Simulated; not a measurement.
MnS:

```xyz
2
Lattice="0.0000 2.6045 2.6045 2.6045 0.0000 2.6045 2.6045 2.6045 0.0000" Properties=species:S:1:pos:R:3 pbc="T T T"
Mn    0.0000    0.0000    0.0000
S     2.6045    2.6045    2.6045
```

| Property | Result |
| --- | --- |
| Program | unnamed code |
| Task | relaxation of cell and atoms |
| Functional | PBEsol |
| Dispersion | D4 |
| Potentials or basis | built-in PAW |
| Cutoff | 420 eV (not typed: the program's choice for these potentials) |
| k mesh | 9 × 9 × 9 |
| Occupations | fermi-dirac, width 0.05 eV |
| Spin | collinear spin, ferromagnetic start |
| Starting moments | [4.0, 0.0] μB |

At the start: volume 17.67 Å³/atom.

Question: Where does the relaxation end?

Answer: It ends after 7 steps and the volume is 14.45 Å³/atom (-18.2 %); space group Fm-3m (No. 225, to 0.05 Å); moment 3.94 μB per cell.

Step by step:
| step | energy change (eV) | largest force (eV/Å) | volume (Å³) |
| --- | --- | --- | --- |
| 1 | 0.0000 | 0.0000 | 35.33 |
| 2 | -0.1611 | 0.0000 | 31.83 |
| 3 | -0.2155 | 0.0000 | 27.88 |
| 4 | -0.2249 | 0.0000 | 29.35 |
| 5 | -0.2272 | 0.0000 | 28.78 |
| 6 | -0.2273 | 0.0000 | 28.90 |
| 7 | -0.2261 | 0.0000 | 28.90 |

Final structure:
```xyz
2
Lattice="0.0000 2.4357 2.4357 2.4357 0.0000 2.4357 2.4357 2.4357 0.0000" Properties=species:S:1:pos:R:3 pbc="T T T"
Mn    0.0000    0.0000    0.0000
S     2.4357    2.4357    2.4357
```

Caveat: the volume moved by over 15 %; the plane-wave basis is chosen anew once the cell has moved, so the energies of steps on either side of that aren't comparable; a cell with one magnetic atom can't hold antiferromagnetic order, which such compounds often take; pairwise dispersion overbinds metals, which lowers pressure and volume; the PAW data sets come from PBE, with cores solved anew for the run's functional, which leaves a small shift of forces and pressure.

Cost: the PBEsol+D4 cell relaxation behind this (2 atoms in its input) took 12 s of wall time on 2 threads of Arm Neoverse V2, with a peak memory of 0.32 GiB. The command was `dft run input.yaml --threads 2 --pin off --max-ram 5632MiB --backend cpu --events-out ev --progress --plain --runs-dir out`. The host was shared, so the time is rough. The program was a development build.
